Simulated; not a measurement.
**GaFe3 (Fm-3m): how the settings move a single-point run**

How sensitive is a single-point run of GaFe3 (Fm-3m) to its settings? A reference run comes first, then one run with altered input.

Method: reference: DFT PBE, scalar-relativistic, plane waves, PAW.

## (1) The structure to begin with

Symmetry: Fm-3m, No. 225, cubic system. The conventional cell has a = 5.783 Å, b = 5.783 Å, c = 5.783 Å, α = 90.00°, β = 90.00°, γ = 90.00°. Fe (site symmetry m-3m) has 8 Fe at 2.50 Å as nearest neighbours. Fe (site symmetry -43m) is surrounded by 4 Fe at 2.50 Å and 4 Ga at 2.50 Å. Around Ga (site symmetry m-3m) lie 8 Fe at 2.50 Å.

As a file:

```
Fe Ga
1.0
     0.00000    2.89159    2.89159
     2.89159    0.00000    2.89159
     2.89159    2.89159    0.00000
Fe Ga
3 1
Cartesian
  2.8916 2.8916 2.8916
  4.3374 4.3374 4.3374
  1.4458 1.4458 1.4458
  0.0000 0.0000 0.0000
```

## (2) Baseline

input.yaml reads:

```yaml
crystal:
  lattice:
    - [0.0, 2.8915947664, 2.8915947664]
    - [2.8915947664, 0.0, 2.8915947664]
    - [2.8915947664, 2.8915947664, 0.0]
  atoms:
    - { symbol: Fe, position: [0.5, 0.5, 0.5], spin: 2.5 }
    - { symbol: Fe, position: [0.75, 0.75, 0.75], spin: 2.5 }
    - { symbol: Fe, position: [0.25, 0.25, 0.25], spin: 2.5 }
    - { symbol: Ga, position: [0.0, 0.0, 0.0] }
basis:
  ecutwfc: 420
  ecutrho_ratio: 4
kpoints:
  mp_grid: { grid: [10, 10, 10] }
hamiltonian:
  xc: pbe
scf:
  occupations: { method: gaussian, width: 0.05 }
output:
  forces: true
  stress: true
  eigenvalues: true
  populations: true
magnetization:
  spin_polarized: true
```

Command:

```console
dft run input.yaml --threads 4 --pin off --max-ram 9216MiB --backend cpu --events-out ev --progress --plain --runs-dir out
```

Excerpt of the output:

```text
[...]
Basis set: ecut = 420 eV, 941 PW (Γ), exchange–correlation on 60×60×60 points (8 copies of the dense FFT grid, shifted against one another)
[...]
Magnetic group: BNS 225.116 (UNI 1618), of the structure as read, at distance tolerance 3.6e-5 Å
k-points: 47 of 1000
[...]
SCF iter   1: F=—  HF=-17223.601520 eV  |F-HF|=—  |Δ(HF+E_count)|=         —  Δρ=4.98e-2 (↑4.77e-2 ↓4.98e-2)  dr2=2.45e0  dr2_m=2.23e-1  M=6.421 μB ∫|m|=6.699 μB  β_m=0.30  ethr=3.10e-3  ⟨swp⟩=5.6  Hψ=13160  notcnv=0  defer=12
[...]
preconditioner: auto → Kerker (q_TF=auto, 2.836 Å⁻¹)  [metal: Δε(μ)=0.004 eV  Ē_g=10.735 eV  σ=0.050 eV  W_gap=0.04  n_scr=14 (ndim 8)  ℏωp=32.5 eV  f_vac=0.000  D(μ)=5.34/eV (n_scr^D=64)]
[...]
SCF iter   2: F=—  HF=-17223.073923 eV  |F-HF|=—  |Δ(HF+E_count)|=   5.28e-1  Δρ=3.21e-2 (↑1.55e-2 ↓3.21e-2)  dr2=4.70e-1  dr2_m=1.70e-1  M=6.805 μB ∫|m|=7.141 μB  β_m=0.37  ethr=3.10e-3  ⟨swp⟩=2.5  Hψ=6194  notcnv=0  defer=330
[...]
SCF iter  14: F=—  HF=-17224.822687 eV  |F-HF|=—  |Δ(HF+E_count)|=   5.18e-8  Δρ=7.06e-6 (↑4.88e-6 ↓7.06e-6)  dr2=6.49e-8  dr2_m=7.08e-10  M=6.196 μB ∫|m|=6.780 μB  β_m=0.97  ethr=5.47e-10  ⟨swp⟩=1.7  Hψ=4431  notcnv=0  defer=327
SCF iter  15: F=-17224.822687 eV  HF=-17224.822687 eV  |F-HF|=4.83e-8  |Δ(HF+E_count)|=   3.25e-9  Δρ=7.42e-6 (↑3.07e-6 ↓7.42e-6)  dr2=5.10e-8  dr2_m=2.68e-9  M=6.196 μB ∫|m|=6.780 μB  ethr=1.06e-10  ⟨swp⟩=7.1  Hψ=15459  notcnv=0
[...]
SCF converged after 15 iterations
Magnetization: 6.1963 μB (33.5982 up, 27.4018 down)
[...]
Free energy (F): -17224.822687 eV
[...]
E sigma→0 (E₀):  -17224.820513 eV
[...]
Fermi energy:    17.098829 eV
[...]
  P = ⅓ Tr σ = -2.2737 GPa (-22.737 kbar)
[...]
```

It took 4.9 s on 4 threads of Intel Xeon Platinum 8375C at 2.90GHz (Ice Lake), shared host; peak memory 0.58 GiB.

## (3) Changed: occupations.width 0.001, mixing.algorithm anderson, mixing.beta 0.3, mixing.ndim 16

input.yaml, as its differences from that of step 2:

```diff
@@ -18,3 +18,4 @@
 scf:
-  occupations: { method: gaussian, width: 0.05 }
+  occupations: { method: gaussian, width: 0.001 }
+  mixing: { algorithm: anderson, beta: 0.3, ndim: 16 }
 output:
@@ -22,4 +23,6 @@
   stress: true
-  eigenvalues: true
-  populations: true
+  write_density: true
+  write_potential: true
+  elf: true
+  volumetric_format: npy
 magnetization:
```

Command:

```console
dft run input.yaml --threads 4 --pin off --max-ram 9216MiB --backend cpu --events-out ev --progress --plain --runs-dir out
```

What it wrote:

```text
Warning: RAYON_NUM_THREADS=4 ignored (pool sized by the plan → 4); use --threads N
Engine: dft, x86_64-unknown-linux-gnu
Pseudopotentials: kind: paw
Pseudopotential: Fe, paw, valence charge 16, recommended cutoff 420 eV (normal), Fe.paw
Pseudopotential: Ga, paw, valence charge 13, recommended cutoff 420 eV (normal), Ga.paw
Functional definition: PBE
  parameter kappa = 0.804
  parameter beta = 0.06672455060314922
  exchange = pbe_x(kappa = kappa, mu = beta*pi^2/3)
  correlation = pbe_c(beta = beta)
Crystal: 4 atoms, lattice volume = 48.355 Å³
Basis set: ecut = 420 eV, 941 PW (Γ), exchange–correlation on 60×60×60 points (8 copies of the dense FFT grid, shifted against one another)
Bands: 42, of which v1, the nominal top of the filled ones, is band 31 counted from 1 (30 counted from 0)
Symmetry: 48 space group operations
Space group: Fm-3m (ITA 225), of the structure as read, at distance tolerance 3.6e-5 Å
Magnetic group: BNS 225.116 (UNI 1618), of the structure as read, at distance tolerance 3.6e-5 Å
k-points: 47 of 1000
Non-local potential: Fe, projectors of the file, l = 0: 3, l = 1: 2, l = 2: 3, l = 3: 1
Non-local potential: Ga, projectors of the file, l = 0: 2, l = 1: 2, l = 2: 3, l = 3: 1
PAW form: soft (Blöchl's): semilocal exchange-correlation on the pseudo side does not see the compensation charge
PAW one-centre angular grid: Fe, 590 points (default); XC on 64 Gauss nodes
PAW one-centre angular grid: Ga, 590 points (default); XC on 64 Gauss nodes
Initial density: superposition of atomic densities (chi_scale 0.1, normalization cell)
Starting moments: Σ|m| = 7.5 μB on 3 of 4 sites
Initial wavefunctions: pseudopotential atomic-orbital guess
Functional: x = pbe(κ = 0.804, μ = 0.2195149727645171), c = pbe(β = 0.06672455060314922)
SCF iter   1: F=—  HF=-17223.593718 eV  |F-HF|=—  |Δ(HF+E_count)|=         —  Δρ=5.07e-2 (↑4.57e-2 ↓5.07e-2)  dr2=2.43e0  dr2_m=2.05e-1  M=6.478 μB ∫|m|=6.752 μB  β_m=1.00  ethr=3.10e-3  ⟨swp⟩=5.2  Hψ=13381  notcnv=0
Mixer restart at iter 1: flushing history
preconditioner: auto → none  [insulator: Δε(μ)=0.002 eV  Ē_g=10.735 eV  σ=0.001 eV  W_gap=0.66  n_scr=14 (ndim 16)  ℏωp=32.5 eV  f_vac=0.000  D(μ)=15.54/eV (n_scr^D=338)  ε∞_Penn≈10.2]
SCF iter   2: F=—  HF=-17222.847401 eV  |F-HF|=—  |Δ(HF+E_count)|=   7.46e-1  Δρ=3.10e-2 (↑3.10e-2 ↓1.75e-2)  dr2=3.75e-1  dr2_m=1.94e-1  M=6.782 μB ∫|m|=7.248 μB  β_m=1.00  ethr=3.10e-3  ⟨swp⟩=2.7  Hψ=7262  notcnv=0  defer=347  κ⁻¹=1.0e0(r=1)
SCF iter   3: F=—  HF=-17223.561727 eV  |F-HF|=—  |Δ(HF+E_count)|=   7.14e-1  Δρ=8.94e-3 (↑8.60e-3 ↓8.94e-3)  dr2=9.38e-2  dr2_m=1.90e-3  M=6.684 μB ∫|m|=7.192 μB  β_m=1.00  ethr=6.15e-4  ⟨swp⟩=2.6  Hψ=6031  notcnv=0  defer=347  κ⁻¹=9.6e-2(r=2)
SCF iter   4: F=—  HF=-17224.216652 eV  |F-HF|=—  |Δ(HF+E_count)|=   6.55e-1  Δρ=8.90e-3 (↑6.49e-3 ↓8.90e-3)  dr2=3.09e-2  dr2_m=1.41e-2  M=6.506 μB ∫|m|=7.070 μB  β_m=1.00  ethr=1.54e-4  ⟨swp⟩=3.1  Hψ=6964  notcnv=0  defer=341  κ⁻¹=1.2e-3(r=3)
SCF iter   5: F=—  HF=-17224.500404 eV  |F-HF|=—  |Δ(HF+E_count)|=         —  Δρ=7.52e-3 (↑6.61e-3 ↓7.52e-3)  dr2=2.84e-2  dr2_m=1.43e-2  M=6.266 μB ∫|m|=6.860 μB  β_m=1.00  ethr=5.07e-5  ⟨swp⟩=3.0  Hψ=8206  notcnv=0  defer=340
Mixer restart at iter 5: flushing history
SCF iter   6: F=—  HF=-17224.638247 eV  |F-HF|=—  |Δ(HF+E_count)|=   1.38e-1  Δρ=3.45e-3 (↑2.68e-3 ↓3.45e-3)  dr2=9.05e-3  dr2_m=7.80e-4  M=6.250 μB ∫|m|=6.840 μB  β_m=1.00  ethr=4.66e-5  ⟨swp⟩=2.7  Hψ=5963  notcnv=0  defer=336  κ⁻¹=1.0e0(r=1)
SCF iter   7: F=—  HF=-17224.730669 eV  |F-HF|=—  |Δ(HF+E_count)|=   9.24e-2  Δρ=2.64e-3 (↑2.64e-3 ↓1.84e-3)  dr2=5.15e-3  dr2_m=1.86e-4  M=6.266 μB ∫|m|=6.850 μB  β_m=1.00  ethr=1.48e-5  ⟨swp⟩=2.5  Hψ=5971  notcnv=0  defer=332  κ⁻¹=2.0e-1(r=2)
SCF iter   8: F=—  HF=-17224.778052 eV  |F-HF|=—  |Δ(HF+E_count)|=   4.74e-2  Δρ=1.52e-3 (↑1.27e-3 ↓1.52e-3)  dr2=2.19e-3  dr2_m=3.73e-5  M=6.255 μB ∫|m|=6.838 μB  β_m=1.00  ethr=8.44e-6  ⟨swp⟩=2.6  Hψ=6020  notcnv=0  defer=331  κ⁻¹=2.6e-2(r=3)
SCF iter   9: F=—  HF=-17224.813896 eV  |F-HF|=—  |Δ(HF+E_count)|=         —  Δρ=2.28e-3 (↑2.09e-3 ↓2.28e-3)  dr2=5.79e-4  dr2_m=1.90e-3  M=6.202 μB ∫|m|=6.789 μB  β_m=1.00  ethr=3.59e-6  ⟨swp⟩=3.0  Hψ=8259  notcnv=0  defer=331
Mixer restart at iter 9: flushing history
SCF iter  10: F=—  HF=-17224.815981 eV  |F-HF|=—  |Δ(HF+E_count)|=   2.09e-3  Δρ=6.49e-4 (↑6.49e-4 ↓6.35e-4)  dr2=4.41e-4  dr2_m=3.30e-5  M=6.202 μB ∫|m|=6.787 μB  β_m=1.00  ethr=9.49e-7  ⟨swp⟩=2.0  Hψ=5097  notcnv=0  defer=331  κ⁻¹=1.0e0(r=1)
SCF iter  11: F=—  HF=-17224.818013 eV  |F-HF|=—  |Δ(HF+E_count)|=   2.03e-3  Δρ=4.21e-4 (↑3.95e-4 ↓4.21e-4)  dr2=2.03e-4  dr2_m=2.78e-6  M=6.202 μB ∫|m|=6.786 μB  β_m=1.00  ethr=7.23e-7  ⟨swp⟩=2.0  Hψ=5335  notcnv=0  defer=331  κ⁻¹=2.7e-2(r=2)
SCF iter  12: F=—  HF=-17224.820011 eV  |F-HF|=—  |Δ(HF+E_count)|=   2.00e-3  Δρ=1.66e-4 (↑1.27e-4 ↓1.66e-4)  dr2=2.85e-5  dr2_m=1.52e-6  M=6.202 μB ∫|m|=6.784 μB  β_m=1.00  ethr=3.32e-7  ⟨swp⟩=2.9  Hψ=7893  notcnv=0  defer=330  κ⁻¹=1.4e-3(r=3)
SCF iter  13: F=—  HF=-17224.820217 eV  |F-HF|=—  |Δ(HF+E_count)|=   2.07e-4  Δρ=1.90e-4 (↑1.90e-4 ↓1.72e-4)  dr2=6.58e-6  dr2_m=1.24e-5  M=6.196 μB ∫|m|=6.779 μB  β_m=1.00  ethr=4.68e-8  ⟨swp⟩=2.5  Hψ=7719  notcnv=0  defer=330  κ⁻¹=1.1e-3(r=4)
SCF iter  14: F=—  HF=-17224.820223 eV  |F-HF|=—  |Δ(HF+E_count)|=   5.80e-6  Δρ=7.50e-5 (↑7.50e-5 ↓5.10e-5)  dr2=1.07e-6  dr2_m=1.20e-6  M=6.196 μB ∫|m|=6.779 μB  β_m=1.00  ethr=1.08e-8  ⟨swp⟩=2.0  Hψ=6024  notcnv=0  defer=330  κ⁻¹=3.6e-4(r=5)
SCF iter  15: F=—  HF=-17224.820224 eV  |F-HF|=—  |Δ(HF+E_count)|=   1.04e-6  Δρ=1.71e-5 (↑1.71e-5 ↓1.68e-5)  dr2=3.99e-7  dr2_m=5.53e-9  M=6.196 μB ∫|m|=6.778 μB  β_m=1.00  ethr=1.76e-9  ⟨swp⟩=2.0  Hψ=7531  notcnv=0  defer=330  κ⁻¹=3.7e-5(r=6)
SCF iter  16: F=—  HF=-17224.820226 eV  |F-HF|=—  |Δ(HF+E_count)|=   2.09e-6  Δρ=8.01e-6 (↑6.05e-6 ↓8.01e-6)  dr2=1.77e-8  dr2_m=3.38e-9  M=6.195 μB ∫|m|=6.778 μB  β_m=1.00  ethr=6.54e-10  ⟨swp⟩=2.0  Hψ=6974  notcnv=0  defer=330  κ⁻¹=2.7e-6(r=7)
SCF iter  17: F=—  HF=-17224.820226 eV  |F-HF|=—  |Δ(HF+E_count)|=   2.49e-7  Δρ=5.55e-6 (↑5.55e-6 ↓5.05e-6)  dr2=1.47e-8  dr2_m=7.91e-9  M=6.195 μB ∫|m|=6.778 μB  β_m=1.00  ethr=2.91e-11  ⟨swp⟩=2.0  Hψ=6802  notcnv=0  defer=330  κ⁻¹=1.7e-7(r=8)
SCF iter  18: F=—  HF=-17224.820226 eV  |F-HF|=—  |Δ(HF+E_count)|=   3.82e-8  Δρ=5.41e-6 (↑5.41e-6 ↓4.38e-6)  dr2=2.87e-9  dr2_m=1.01e-8  M=6.195 μB ∫|m|=6.778 μB  β_m=1.00  ethr=2.41e-11  ⟨swp⟩=2.3  Hψ=6673  notcnv=0  defer=330  κ⁻¹=1.7e-8(r=9)
SCF iter  19: F=-17224.820226 eV  HF=-17224.820226 eV  |F-HF|=1.70e-8  |Δ(HF+E_count)|=  1.89e-10  Δρ=3.36e-6 (↑3.07e-6 ↓3.36e-6)  dr2=2.30e-8  dr2_m=4.46e-11  M=6.195 μB ∫|m|=6.778 μB  ethr=4.70e-12  ⟨swp⟩=9.7  Hψ=23092  notcnv=0
SCF 1 converged in 19 iterations: F = -17224.820226 eV  dr2 = 2.30e-8
this state was not tested for a lower state beside it, because the mixer in use, unlike msr1, does not test its closes by its own steps (another_mixer; see scf.mixing.algorithm and scf.lower_state_search)
SCF converged after 19 iterations
Magnetization: 6.1950 μB (33.5975 up, 27.4025 down)
Absolute magnetization: 6.7751 μB (∫|ρ↑−ρ↓|, with the PAW one-centre terms)
Spin contamination: 0.1305 ħ² per cell (⟨S²⟩ above its minimum at these occupations)
Per-site moments (μB) at R_I (Å): [(2.439171138668379, 1.0329802416254181), (1.9971076595339465, 1.0329802416254181), (1.9971076595339474, 1.0329802416254183), (-0.07255352973832728, 1.0329802416254183)]
Free energy (F): -17224.820226 eV
Harris-Foulkes:  -17224.820226 eV  (|F-HF|=1.70e-8)
Internal energy: -17224.820221 eV  (E = F + TS)
E sigma→0 (E₀):  -17224.820224 eV
Entropy (-TS):   -0.000006 eV (-0.001 meV/atom)
Fermi energy:    17.077587 eV
--- Per-component energies (eV) ---
  E_band       = -641.510743
  E_kinetic    = 1169.674305
  E_local      = -7939.365822  (includes V_loc(G=0)·N_el)
  E_nonlocal   = 1082.997380
  E_hartree    = 3434.814354
  E_xc         = -423.189631
  E_vxc        = -514.067447  (∫ρ·V_xc dr)
  E_paw        = -6089.422271  (= ΣΔE_a)
  E_vpaw       = -1310.380298  (= ΣTr[D̂ρ^β])
  E_aug_tail   = 0.002672  (compensation charges beyond the density's cutoff)
  E_ewald      = -8460.331208
  E_smearing   = -0.000006  (= −TS)
  E_closure    = -0.000000  (closes the sum)
  Σ components = -17224.820226   (vs F -17224.820226, Δ=0.00e0)
--- Forces (eV/Å), atoms counted from 1 ---
  atom   1  Fe     0.00000000    -0.00000000    -0.00000000
  atom   2  Fe     0.00000000     0.00000000     0.00000000
  atom   3  Fe     0.00000000     0.00000000    -0.00000000
  atom   4  Ga    -0.00000000    -0.00000000     0.00000000
  max |Σ_I F_I| component: 2.89e-18 eV/Å
--- Stress (GPa, compression-positive) ---
       -2.302993      -0.000000      -0.000000
       -0.000000      -2.302993      -0.000000
        0.000000       0.000000      -2.302993
  P = ⅓ Tr σ = -2.3030 GPa (-23.030 kbar)
--- Band table (eV; the first three rows and the last of 94) ---
  k-point 0 ↑: bands = ["-71.0906", "-70.7145", "-70.7063", "-37.1565", "-37.1565", "-37.1565", "-36.7990", "-36.7990", "-36.7990", "-36.7376", "-36.7376", "-36.7376", "2.6692", "2.6692", "2.6692", "2.7164", "2.7164", "6.8356", "13.1717", "13.1717", "13.3527", "13.3527", "13.3527", "14.3391", "14.3391", "14.3391", "15.8959", "15.8959", "16.2371", "16.2371", "16.2371", "16.4117", "16.4117", "21.6731", "22.4169", "22.4169", "22.4169", "23.3526", "23.3526", "23.3526", "25.5516", "25.5516"]
  k-point 1 ↑: bands = ["-71.0903", "-70.7145", "-70.7066", "-37.1574", "-37.1574", "-37.1566", "-36.7973", "-36.7973", "-36.7954", "-36.7414", "-36.7384", "-36.7384", "2.6686", "2.6702", "2.6702", "2.7178", "2.7178", "6.9745", "13.0714", "13.0714", "13.2502", "13.5323", "13.5323", "14.3262", "14.3262", "14.3419", "15.8808", "15.8808", "16.0679", "16.1279", "16.1279", "16.4521", "16.4521", "20.8123", "22.1096", "22.1096", "22.1696", "23.5968", "23.5968", "23.8446", "25.5224", "25.5224"]
  k-point 2 ↑: bands = ["-71.0896", "-70.7144", "-70.7074", "-37.1596", "-37.1596", "-37.1566", "-36.7927", "-36.7927", "-36.7861", "-36.7514", "-36.7408", "-36.7408", "2.6669", "2.6728", "2.6728", "2.7215", "2.7215", "7.3829", "12.9554", "12.9993", "12.9993", "13.8050", "13.8050", "14.2608", "14.3131", "14.3131", "15.7155", "15.8003", "15.8003", "15.9614", "15.9614", "16.4667", "16.4667", "19.3540", "21.7112", "21.7112", "21.9323", "23.4670", "23.4670", "24.5545", "26.0426", "26.0426"]
  k-point 46 ↓: bands = ["-68.3958", "-68.3944", "-68.2133", "-34.6124", "-34.5739", "-34.5489", "-34.5376", "-34.4852", "-34.4836", "-34.3040", "-34.2852", "-34.2695", "2.6468", "2.6629", "2.6811", "2.6823", "2.7108", "10.1042", "12.3940", "13.1075", "13.6462", "15.3680", "15.7436", "15.8118", "15.9659", "16.5896", "16.7776", "16.9147", "17.6056", "18.1977", "18.3165", "18.3810", "18.5816", "18.8942", "18.9149", "18.9748", "24.0054", "25.1773", "26.2694", "27.1276", "30.8943", "31.3264"]
```

Wall time 6.6 s (4 threads of Intel Xeon Platinum 8375C at 2.90GHz (Ice Lake), shared host); peak memory 0.57 GiB.

Changing the smearing and mixing hardly moves the energy: +0.1 meV/atom.

## (4) Side by side

```csv
run,ending,energy change,pressure (GPa),gap (eV),abs. moment (μB),force (eV/Å),cycles,time
reference,converged,0,-2.3,0.00,6.78,0.00,15,4.9 s
"1: occupations.width 0.001, mixing.algorithm anderson, mixing.beta 0.3, mixing.ndim 16",converged,+0.1 meV/atom (σ→0),-2.3,0.00,6.78,0.00,19,6.6 s
```

Times don't compare one to one where runs were asked for different outputs or read a saved state (see the inputs); cycles may leave out searches for a lower state.

Residual by cycle in the longest SCF loop of each run; runs are numbered as in the table. The quantity is the density residual dr2, in eV.

```csv
cycle,reference,run 1
1,2.45,2.43
3,0.276,0.0938
4,0.203,0.0309
6,0.0531,0.00905
8,0.00716,0.00219
9,0.0018,5.8e-4
11,2.9e-6,2.0e-4
12,4.2e-6,2.9e-5
14,6.5e-8,1.1e-6
16,-,1.8e-8
17,-,1.5e-8
19,-,2.3e-8
```

What this shows: Changing the smearing and mixing leaves the energy as it was (+0.1 meV/atom).
